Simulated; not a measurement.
Input and command of a calculation (plane waves; scalar-relativistic PAW potentials unless the input names others):

```yaml
crystal:
  lattice:
    - [3.9972591552, 2.3308968357, 2.6207600052]
    - [-3.9972591552, 2.3308968357, 2.6207600052]
    - [0.0, -4.6617936715, 2.6207600052]
  atoms:
    - { symbol: Si, position: [0.7148240461, 0.2851759539, 0.5] }
    - { symbol: Si, position: [0.5, 0.7148240461, 0.2851759539] }
    - { symbol: Si, position: [0.2851759539, 0.5, 0.7148240461] }
    - { symbol: O, position: [0.3089712515, 0.6910287485, 0.5] }
    - { symbol: O, position: [0.5, 0.3089712515, 0.6910287485] }
    - { symbol: O, position: [0.6910287485, 0.5, 0.3089712515] }
    - { symbol: O, position: [0.0, 0.3336112381, 0.6663887619] }
    - { symbol: O, position: [0.6663887619, 0.0, 0.3336112381] }
    - { symbol: O, position: [0.3336112381, 0.6663887619, 0.0] }
  symmetry: { detect: false }
basis:
  ecutwfc: 420
kpoints:
  mp_grid: { grid: [6, 6, 6] }
hamiltonian:
  xc: pbesol
scf:
  occupations: { method: fermi_dirac, width: 0.3 }
output:
  forces: true
  eigenvalues: true
  stress: true
accuracy: high
```

```bash
dft run input.yaml --threads 2 --pin off --max-ram 5120MiB --backend cpu --events-out ev --progress --plain --runs-dir out
```

Abridged log:
```
Basis set: ecut = 420 eV, 2849 PW (Γ), exchange–correlation on 90×90×90 points (8 copies of the dense FFT grid, shifted against one another)
Bands: 36, of which v1, the nominal top of the filled ones, is band 24 counted from 1 (23 counted from 0)
Symmetry: 1 space group operations
k-points: 112 of 216 (time reversal used)
SCF iter   1: F=—  HF=-5239.665321 eV  |F-HF|=—  |Δ(HF+E_count)|=         —  Δρ=1.12e-2  dr2=1.41e-1  ethr=1.77e-3  ⟨swp⟩=6.5  Hψ=21554  notcnv=0
SCF iter   2: F=—  HF=-5239.627452 eV  |F-HF|=—  |Δ(HF+E_count)|=   3.79e-2  Δρ=2.00e-3  dr2=2.64e-3  ethr=2.93e-4  ⟨swp⟩=2.1  Hψ=6721  notcnv=0
SCF iter   3: F=—  HF=-5239.627445 eV  |F-HF|=—  |Δ(HF+E_count)|=   6.82e-6  Δρ=6.90e-4  dr2=4.98e-4  ethr=5.49e-6  ⟨swp⟩=2.0  Hψ=5997  notcnv=0
SCF iter   4: F=—  HF=-5239.627819 eV  |F-HF|=—  |Δ(HF+E_count)|=   3.74e-4  Δρ=1.01e-4  dr2=2.23e-5  ethr=1.04e-6  ⟨swp⟩=2.7  Hψ=6720  notcnv=0
SCF iter   5: F=—  HF=-5239.627831 eV  |F-HF|=—  |Δ(HF+E_count)|=   1.23e-5  Δρ=4.94e-5  dr2=3.33e-6  ethr=4.65e-8  ⟨swp⟩=2.2  Hψ=6069  notcnv=0
SCF iter   6: F=—  HF=-5239.627832 eV  |F-HF|=—  |Δ(HF+E_count)|=   8.14e-7  Δρ=3.31e-5  dr2=1.30e-6  ethr=6.93e-9  ⟨swp⟩=2.0  Hψ=6249  notcnv=0
SCF iter   7: F=-5239.627832 eV  HF=-5239.627832 eV  |F-HF|=1.44e-9  |Δ(HF+E_count)|=   1.57e-7  Δρ=6.85e-6  dr2=6.66e-8  ethr=2.08e-10  ⟨swp⟩=6.8  Hψ=21198  notcnv=0
SCF iter   8: F=—  HF=-5239.627832 eV  |F-HF|=—  |Δ(HF+E_count)|=   2.41e-8  Δρ=1.66e-6  dr2=3.75e-9  ethr=1.39e-10  ⟨swp⟩=2.0  Hψ=5689  notcnv=0
SCF iter   9: F=—  HF=-5239.627832 eV  |F-HF|=—  |Δ(HF+E_count)|=   1.63e-9  Δρ=8.13e-7  dr2=7.64e-10  ethr=7.80e-12  ⟨swp⟩=2.0  Hψ=6255  notcnv=0
SCF iter  10: F=-5239.627832 eV  HF=-5239.627832 eV  |F-HF|=7.46e-11  |Δ(HF+E_count)|=  1.60e-10  Δρ=1.31e-7  dr2=3.22e-11  ethr=1.00e-12  ⟨swp⟩=3.1  Hψ=15606  notcnv=0
SCF 1 converged in 10 iterations: F = -5239.627832 eV  dr2 = 3.22e-11
SCF converged after 10 iterations
Free energy (F): -5239.627832 eV
Harris-Foulkes:  -5239.627832 eV  (|F-HF|=7.46e-11)
Internal energy: -5239.627586 eV  (E = F + TS)
E sigma→0 (E₀):  -5239.627709 eV
Entropy (-TS):   -0.000246 eV (-0.027 meV/atom)
Fermi energy:    3.406209 eV
--- Forces (eV/Å), atoms counted from 1 ---
  atom   1  Si    -0.28894010    -0.00000007     0.00000003
  atom   2  Si    -0.14188653    -0.25928867    -0.03244420
  atom   3  Si    -0.14188645     0.25928864     0.03244417
  atom   4  O      0.23615560     0.00000000    -0.00000001
  atom   5  O      0.14469119     0.28653856    -0.00007583
  atom   6  O      0.14469124    -0.28653849     0.00007583
  atom   7  O      0.00050229     0.09950765     0.08876373
  atom   8  O      0.00050230    -0.09950764    -0.08876373
  atom   9  O      0.04617075     0.00000000     0.00000000
--- Stress (GPa, compression-positive) ---
       -0.693191       0.000000       0.000000
        0.000000      -2.822554       0.034805
        0.000000       0.034805      -0.661927
  P = ⅓ Tr σ = -1.3926 GPa (-13.926 kbar)
```

Apart from outputs and empty bands, the input differs from a reference run on usual settings in scf.occupations.method: "gaussian" → "fermi_dirac"; scf.occupations.width: 0.05 → 0.3; crystal.symmetry: not typed → {"detect": false}; accuracy: not typed → "high". The reference, at the same geometry (not necessarily relaxed), gave pressure -1.39 GPa, largest force 0.321 eV/Å, gap on the mesh 5.60 eV. This run converged in 10 SCF iterations (reference: 7) with an energy at zero smearing 0.01 meV/atom above the reference's, pressure -1.39 GPa, largest force 0.321 eV/Å, gap on the mesh 5.60 eV.

It took 24 s on 2 threads of Intel(R) Xeon(R) CPU @ 2.60GHz (Ice Lake), with other jobs on the host, peak memory 0.72 GiB.